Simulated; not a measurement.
**Ti$_{2}$O under strain**

Theory: DFT PBE, scalar-relativistic, plane waves, PAW. (420 eV cutoff, 18×18×10 k-mesh, Gaussian smearing of 0.10 eV, no spin polarisation)

Starting point, cell and atoms relaxed:

```xyz
3
Lattice="2.9790 0.0000 0.0000 -1.4895 2.5799 0.0000 0.0000 0.0000 4.8050" Properties=species:S:1:pos:R:3 pbc="T T T"
Ti    1.4895    0.8600    1.2789
Ti    0.0000    1.7199    3.5261
O     0.0000    0.0000    0.0000
```

Deformation: uniaxial strain along c, with the lengths of a and b and the atoms relaxed and the angles held, all within the symmetry that the strain leaves. Energies are extrapolated to zero smearing.

```csv
strain (%),ΔE (meV/atom),a (Å),b (Å),c (Å)
-3.0,9.9,3.005,3.005,4.661
-2.0,4.4,2.996,2.996,4.709
-1.0,1.1,2.987,2.987,4.757
+0.0,0.0,2.979,2.979,4.805
+1.0,1.0,2.971,2.971,4.853
+2.0,4.1,2.963,2.963,4.901
```

Task: What stiffness (1/V) d²E/dε² at zero strain does a cubic fit over all points give?

Result: A cubic fit gives (1/V) d²E/dε² = 278 GPa at zero strain (Young's modulus along this axis, angles held).

Task: How does the free axis a answer a small strain?

Result: Between the innermost points its strain is -0.27 times the applied one.

Wall time of the runs with 3 atoms in the input, where recorded: PBE single point, 11 s; PBE cell relaxation (5 runs), 2.3 to 2.9 min each. They ran on one thread (processor not recorded). Each time covers all that its run computed. The program was a development build.
